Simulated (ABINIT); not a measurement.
# NbAs2 (C2/m) in ABINIT: settings compared

The runs below take NbAs2 through band structure, with PBEsol, LDA.

Everything below comes from runs of ABINIT 10.8.3 (patched build). Logs are shortened: lines on timing, memory, paths and dates and some standing lists are left out, and cuts for length are marked. The log counts tension as positive stress, the text compression.

**1. Starting point**

The structure is monoclinic, space group C2/m (No. 12). Conventional cell: a = 9.368 Å, b = 3.396 Å, c = 7.799 Å, α = 90.00°, β = 119.42°, γ = 90.00°. Nb (site symmetry m) is surrounded by 8 As at 2.66 to 2.74 Å and 1 Nb at 3.04 Å. As (site symmetry m) is surrounded by 1 As at 2.44 Å and 3 Nb at 2.66 to 2.67 Å. As (site symmetry m) is surrounded by 5 Nb at 2.70 to 2.74 Å and 3 As at 2.98 to 3.07 Å.

**2. Band structure, PBEsol**

run.abi reads:

```
ndtset 2

pp_dirpath "./"
pseudos "Nb.GGA_PBE-JTH.xml, As.GGA_PBE-JTH.xml"

acell 4.982274581 4.982274581 7.799 Angstrom
rprim
     0.9401328497    -0.3408081936     0.0000000000
     0.9401328497     0.3408081936     0.0000000000
    -0.4912078347     0.0000000000     0.8710424003
ntypat 2
znucl 41 33
natom 6
typat 1 1 2 2 2 2
xred
     0.8426000000     0.8426000000     0.8035000000
     0.1574000000     0.1574000000     0.1965000000
     0.1400000000     0.1400000000     0.5280000000
     0.8600000000     0.8600000000     0.4720000000
     0.5941000000     0.5941000000     0.8916000000
     0.4059000000     0.4059000000     0.1084000000
chkprim 0
chksymtnons 0
tolsym 1.0e-6

ecut 16.0
pawecutdg 32.0
pawxcdev 0

ixc -116133

occopt 3
tsmear 0.05 eV

nstep 100

iomode 3
prtwf 0
prteig 0
prtebands 0
enunit 1
prtden1 1

kptopt1 1
ngkpt1 9 9 4
nshiftk1 1
shiftk1 0.0 0.0 0.0
nband1 52
tolvrs1 1.0e-9

iscf2 -2
getden2 1
nband2 58
nbdbuf2 4
tolwfr2 1.0e-11
kptopt2 -2
ndivsm2 8
prteig2 1
prtvol2 -3
kptbounds2
     0.5000000000     0.5000000000    -0.5000000000
     0.0000000000     0.0000000000     0.0000000000
     0.0000000000     0.0000000000     0.5000000000
```

Potentials or basis: JTH PAW PBE v2.0.

Launch:

```
$ mpirun --bind-to none -np 4 abinit run.abi > log 2>&1
```

run.abo:

```text
.Version 10.8.3 of ABINIT
 DATASET    1 : space group C2/m (# 12); Bravais mC (1-face-center monocl.)
================================================================================
 Values of the parameters that define the memory need for DATASET  1.
     intxc =       0    ionmov =       0      iscf =      17    lmnmax =      18
     lnmax =       6     mgfft =      54  mpssoang =       3    mqgrid =    3270
     natom =       6  nloc_mem =       2    nspden =       1   nspinor =       1
    nsppol =       1      nsym =       4    n1xccc =       1    ntypat =       2
    occopt =       3   xclevel =       2
       mpw =        2249          nfft =       69984          nkpt =          95
Pmy_natom=         2
 PAW method is used; the additional fine FFT grid is defined by:
   mgfftf=        80    nfftf =    184320
================================================================================
================================================================================

 DATASET    2 : space group C2/m (# 12); Bravais mC (1-face-center monocl.)
================================================================================
 Values of the parameters that define the memory need for DATASET  2.
     intxc =       0    ionmov =       0      iscf =      -2    lmnmax =      18
     lnmax =       6     mgfft =      54  mpssoang =       3    mqgrid =    3270
     natom =       6  nloc_mem =       2    nspden =       1   nspinor =       1
    nsppol =       1      nsym =       4    n1xccc =       1    ntypat =       2
    occopt =       3   xclevel =       2
       mpw =        2243          nfft =       69984          nkpt =          21
Pmy_natom=         2
 PAW method is used; the additional fine FFT grid is defined by:
   mgfftf=        80    nfftf =    184320
================================================================================
================================================================================

--------------------------------------------------------------------------------
------------- Echo of variables that govern the present computation ------------
--------------------------------------------------------------------------------
 -outvars: echo values of preprocessed input variables --------
            acell      9.4151344422E+00  9.4151344422E+00  1.4737974056E+01 Bohr
              amu      9.29063800E+01  7.49215900E+01
          chkprim           0
      chksymtnons           0
             ecut      1.60000000E+01 Hartree
           enunit           1
           getden1          0
           getden2          1
             iscf1         17
             iscf2         -2
              ixc     -116133
           jdtset        1    2
           kptopt1          1
           kptopt2         -2
         kptrlatt        9    0    0      0    9    0      0    0    4
          kptrlen1     5.77575893E+01
          kptrlen2     3.00000000E+01
            natom           6
            nband1         52
            nband2         58
           nbdbuf1          0
           nbdbuf2          4
           ndtset           2
           ndivsm1          0
           ndivsm2          8
            ngfft          36      36      54
          ngfftdg          48      48      80
             nkpt1         95
             nkpt2         21
            nstep         100
             nsym           4
           ntypat           2
           occopt           3
        pawecutdg      3.20000000E+01 Hartree
         pawxcdev           0
        prtebands           0
           prteig1          0
           prteig2          1
           prtvol1          0
           prtvol2         -3
            prtwf           0
            rprim      9.4013284970E-01 -3.4080819360E-01  0.0000000000E+00
                       9.4013284970E-01  3.4080819360E-01  0.0000000000E+00
                      -4.9120783470E-01  0.0000000000E+00  8.7104240030E-01
[... 693 lines left out ...]
 -9.3691E-01 -9.3652E-01 -9.3639E-01 -9.3631E-01 -9.3563E-01 -9.3533E-01
 -9.3530E-01 -9.3529E-01 -9.3503E-01 -9.3453E-01 -7.8523E-01 -7.8206E-01
 -7.8049E-01 -7.7743E-01 -7.7618E-01 -7.7451E-01 -1.3240E-01 -1.0681E-01
 -2.9670E-03  4.5782E-02  1.5905E-01  1.7804E-01  2.0352E-01  2.3273E-01
  2.8321E-01  2.8327E-01  2.8534E-01  2.9513E-01  3.1078E-01  3.3658E-01
  3.5098E-01  3.6129E-01  4.3502E-01  4.3792E-01  4.3818E-01  4.5653E-01
  4.7594E-01  4.9471E-01  5.3142E-01  5.3442E-01  5.6065E-01  5.7144E-01
  5.9361E-01  6.1474E-01  6.6484E-01  6.6810E-01

--- !ResultsGS
iteration_state: {dtset: 2, }
comment   : Summary of ground state results
lattice_vectors:
- [  8.8514772,  -3.2087550,   0.0000000, ]
- [  8.8514772,   3.2087550,   0.0000000, ]
- [ -7.2394083,   0.0000000,  12.8374003, ]
lattice_lengths: [   9.41513,    9.41513,   14.73797, ]
lattice_angles: [117.503, 117.503,  39.852, ] # degrees, (23, 13, 12)
lattice_volume:   7.2922137E+02
convergence: {deltae:  0.000E+00, res2:  0.000E+00, residm:  9.987E-12, diffor:  0.000E+00, }
etotal    :  -5.70558699E+02
entropy   :   0.00000000E+00
fermie    :   3.59142887E-01
cartesian_stress_tensor: null
pressure_GPa: null
xred      :
- [  8.4260E-01,   8.4260E-01,   8.0350E-01, Nb]
- [  1.5740E-01,   1.5740E-01,   1.9650E-01, Nb]
- [  1.4000E-01,   1.4000E-01,   5.2800E-01, As]
- [  8.6000E-01,   8.6000E-01,   4.7200E-01, As]
- [  5.9410E-01,   5.9410E-01,   8.9160E-01, As]
- [  4.0590E-01,   4.0590E-01,   1.0840E-01, As]
cartesian_forces: null
force_length_stats: {min: null, max: null, mean: null, }
...

 Integrated electronic density in atomic spheres:
 ------------------------------------------------
 Atom  Sphere_radius  Integrated_density
    1        2.22094         10.13986738
    2        2.22094         10.13986738
    3        2.10392         12.66986625
    4        2.10392         12.66986625
    5        2.10392         12.67632598
    6        2.10392         12.67632598

================================================================================

 ----iterations are completed or convergence reached----

 Mean square residual over all n,k,spin=   55.305E-13; max=  99.872E-13
 reduced coordinates (array xred) for    6 atoms
       0.842600000000      0.842600000000      0.803500000000
       0.157400000000      0.157400000000      0.196500000000
       0.140000000000      0.140000000000      0.528000000000
       0.860000000000      0.860000000000      0.472000000000
       0.594100000000      0.594100000000      0.891600000000
       0.405900000000      0.405900000000      0.108400000000

 cartesian coordinates (angstrom) at end:
    1      4.81532462278227     0.00000000000000     5.45838415283155
    2      0.72174547403924    -0.00000000000000     1.33487552710815
    3     -0.71121098874121    -0.00000000000000     3.58684111100816
    4      6.24828108556271    -0.00000000000000     3.20641856893154
    5      2.14987169843113     0.00000000000000     6.05687033063424
    6      3.38719839839038    -0.00000000000000     0.73638934930546
 length scales=  9.415134442162  9.415134442162 14.737974055955 bohr
              =  4.982274581000  4.982274581000  7.799000000000 angstroms
 Eigenvalues (   eV  ) for nkpt=  21  k points:
 kpt#   1, nband= 58, wtk=  1.00000, kpt=  0.5000  0.5000 -0.5000 (reduced coord)
 -45.11772  -45.08987  -25.79435  -25.76257  -25.69442  -25.68579  -25.66547  -25.65838
 -25.63759  -25.62938  -25.61483  -25.60834  -25.49149  -25.48555  -25.48109  -25.47847
 -25.46016  -25.45358  -25.45273  -25.45029  -25.44045  -25.42901  -21.38473  -21.29400
 -21.23534  -21.15606  -21.12387  -21.06406   -2.41847   -2.33685   -1.16446   -0.89436
   4.13089    4.27493    7.32960    7.89410    7.93940    7.94069    8.03321    8.82520
   8.98669    9.06580    9.85542   10.29539   10.95242   11.08949   11.74772   12.72796
  12.74686   12.88999   13.50913   14.09558   14.53686   14.55868   15.81944   16.19477
  17.89352   18.34967
 kpt#   2, nband= 58, wtk=  1.00000, kpt=  0.4583  0.4583 -0.4583 (reduced coord)
 -45.11773  -45.08987  -25.79423  -25.76225  -25.69464  -25.68613  -25.66565  -25.65806
 -25.63756  -25.62940  -25.61534  -25.60787  -25.49156  -25.48554  -25.48102  -25.47849
 -25.46016  -25.45366  -25.45250  -25.45032  -25.44064  -25.42894  -21.38476  -21.29365
 -21.23542  -21.15602  -21.12387  -21.06402   -2.63058   -2.10982   -1.22953   -0.82683
   3.99599    4.43500    7.26734    7.89307    7.94362    7.94964    8.05051    8.77708
   8.97193    9.04425    9.79700   10.33842   10.95962   11.11492   11.76197   12.72214
  12.79379   12.88152   13.53437   14.06670   14.54951   14.60910   15.77778   16.23229
[... 158 lines left out ...]
 -21.23823  -21.15484  -21.12095  -21.07493   -3.63213   -2.86505   -0.08928    1.24559
   4.28776    4.86986    5.48619    6.40500    7.58635    7.70192    7.86689    8.04791
   8.50621    9.14530    9.41718    9.97912   11.75073   11.78701   12.08142   12.42814
  12.99125   13.46800   14.47508   14.53665   15.25323   15.52547   16.16363   16.64396
  17.96600   18.30861
 kpt#  21, nband= 58, wtk=  1.00000, kpt=  0.0000  0.0000  0.5000 (reduced coord)
 -45.11778  -45.09012  -25.78601  -25.72747  -25.72199  -25.70521  -25.67579  -25.64348
 -25.63324  -25.63321  -25.62608  -25.59998  -25.49461  -25.48408  -25.48041  -25.47830
 -25.45981  -25.45172  -25.45084  -25.45059  -25.44335  -25.42994  -21.36719  -21.28087
 -21.23815  -21.15495  -21.12082  -21.07540   -3.60272   -2.90634   -0.08074    1.24580
   4.32793    4.84476    5.53812    6.33281    7.70650    7.70814    7.76461    8.03092
   8.45671    9.15870    9.55058    9.83111   11.83759   11.91635   11.92361   12.42282
  12.95094   13.46166   14.46077   14.54231   15.25600   15.54955   16.15298   16.72790
  18.09129   18.17980

== END DATASET(S) ==============================================================
================================================================================

 -outvars: echo values of variables after computation  --------
            acell      9.4151344422E+00  9.4151344422E+00  1.4737974056E+01 Bohr
           etotal1    -5.7055869947E+02
            fcart1     2.5542661677E-04 -2.9354507980E-21  2.1658741769E-03
                      -2.5542661677E-04  2.9354507980E-21 -2.1658741769E-03
                       3.7838521841E-03 -2.8808093300E-19  1.0350076537E-03
                      -3.7838521841E-03  2.8808093300E-19 -1.0350076537E-03
                      -5.3087548114E-04  1.0331483968E-20  1.4934583043E-03
                       5.3087548114E-04 -1.0331483968E-20 -1.4934583043E-03
            rprim      9.4013284970E-01 -3.4080819360E-01  0.0000000000E+00
                       9.4013284970E-01  3.4080819360E-01  0.0000000000E+00
                      -4.9120783470E-01  0.0000000000E+00  8.7104240030E-01
           strten1     7.0482574075E-05  1.0299165141E-04  8.3715347123E-05
                       0.0000000000E+00  3.5799818226E-06  0.0000000000E+00
           xangst      4.8153246228E+00  2.6852269175E-16  5.4583841528E+00
                       7.2174547404E-01 -9.6348449165E-18  1.3348755271E+00
                      -7.1121098874E-01 -2.5181542245E-18  3.5868411110E+00
                       6.2482810856E+00 -3.8478586869E-17  3.2064185689E+00
                       2.1498716984E+00  5.2313458286E-17  6.0568703306E+00
                       3.3871983984E+00 -2.7784553082E-17  7.3638934931E-01
             xred      8.4260000000E-01  8.4260000000E-01  8.0350000000E-01
                       1.5740000000E-01  1.5740000000E-01  1.9650000000E-01
                       1.4000000000E-01  1.4000000000E-01  5.2800000000E-01
                       8.6000000000E-01  8.6000000000E-01  4.7200000000E-01
                       5.9410000000E-01  5.9410000000E-01  8.9160000000E-01
                       4.0590000000E-01  4.0590000000E-01  1.0840000000E-01
 Calculation completed.
```

Run time: 3.7 min. Hardware: 4 MPI ranks of Arm Neoverse V2, shared host; peak memory 0.76 GiB.

What came out:

```
Free energy                                           : -15525.6931 eV
Pressure                                              : -2.5 GPa
Largest force                                         : 0.202 eV/Å
Band gap on the k mesh                                : none (metal or under the smearing width)
Valence electrons inside the program's atomic spheres : Nb 10.14; As 12.67, 12.68
```

Forces on the atoms (eV/Å):
```
Nb   0.013  0.000  0.111
Nb  -0.013  0.000 -0.111
As   0.195  0.000  0.053
As  -0.195  0.000 -0.053
As  -0.027  0.000  0.077
As   0.027  0.000 -0.077
```

Stress tensor (GPa, compression positive):
```
-2.07  0.00 -0.11
 0.00 -3.03  0.00
-0.11  0.00 -2.46
```

Levels at the corners of the path, in eV from the Fermi level:
```tsv
point	band 40	band 41	band 42	band 43	band 44	band 45	band 46	band 47
X	-0.95	-0.79	-0.71	0.08	0.52	1.18	1.32	1.97
Γ	-1.76	-1.11	-0.87	-0.20	0.78	1.18	1.93	2.81
Y	-1.74	-1.32	-0.61	-0.22	0.06	2.06	2.14	2.15
```

Caveat: the PAW data sets were made with another functional, which shifts forces and pressure a little.

**3. Band structure, LDA**

run.abi, as its differences from that of step 2:

```diff
@@ -3,3 +3,3 @@
 pp_dirpath "./"
-pseudos "Nb.GGA_PBE-JTH.xml, As.GGA_PBE-JTH.xml"
+pseudos "Nb.LDA_PW-JTH.xml, As.LDA_PW-JTH.xml"
 
@@ -27,5 +27,4 @@
 pawecutdg 32.0
-pawxcdev 0
 
-ixc -116133
+ixc 7
```

Potentials or basis: JTH PAW LDA v2.0.

Launch:

```
$ mpirun --bind-to none -np 4 abinit run.abi > log 2>&1
```

It took 3.6 min on 4 MPI ranks of Arm Neoverse V2, shared host; peak memory 0.68 GiB.

The run converged. Its results:

| Item | Value |
| --- | --- |
| Free energy | -15567.9489 eV |
| Pressure | -5.3 GPa |
| Largest force | 0.229 eV/Å |
| Band gap on the k mesh | none (metal or under the smearing width) |
| Valence electrons inside the program's atomic spheres | Nb 10.15; As 12.69, 12.70 |

Forces in eV/Å, atoms in the order of the input:
```
Nb   0.034  0.000  0.104
Nb  -0.034  0.000 -0.104
As   0.212  0.000  0.086
As  -0.212  0.000 -0.086
As  -0.110  0.000  0.146
As   0.110  0.000 -0.146
```

Stress tensor (GPa, compression positive):
```
-5.08  0.00 -0.12
 0.00 -5.38  0.00
-0.12  0.00 -5.36
```

Levels at the corners of the path, in eV from the Fermi level:
```
point  band 41  band 42  band 43  band 44  band 45  band 46
    X    -0.78    -0.71     0.08     0.52     1.17     1.30
    Γ    -1.10    -0.86    -0.18     0.78     1.17     1.91
    Y    -1.31    -0.59    -0.21     0.06     2.06     2.12
```
